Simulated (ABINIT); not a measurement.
ZrS:

```
Zr S
1.0
     0.00000    2.62500    2.62500
     2.62500    0.00000    2.62500
     2.62500    2.62500    0.00000
Zr S
1 1
Direct
  0.00000 0.00000 0.00000
  0.50000 0.50000 0.50000
```

Base run:

```yaml
Program: ABINIT 10.8.3 (patched build)
Functional: SOGGA
Potentials_or_basis: JTH PAW PBE v2.0
Cutoff: 544 eV
k_mesh: 9 × 9 × 9
Occupations: fermi-dirac, width 0.05 eV
Spin: no spin polarisation
```

Its results: band gap on the k mesh none (metal or under the smearing width); pressure -8.3 GPa.

After a change of settings the same cell gave: band gap on the k mesh none (metal or under the smearing width); pressure -2.5 GPa. Which change was it?
A. functional from SOGGA to BP86
B. functional from SOGGA to PBEsol; spin from no spin polarisation to spin-orbit coupling, no magnetisation
C. functional from SOGGA to HCTH407

C.

Caveats: the PAW data sets were made with another functional, which shifts forces and pressure a little.

Runs at the PBE level aren't shown here.

Timing: 6 timed runs behind this (inputs of 2 atoms) took 34 s to 2.9 min of wall time each (median 86 s), on one thread of AMD EPYC 9R14 (Zen 4). The hosts were shared with other jobs.
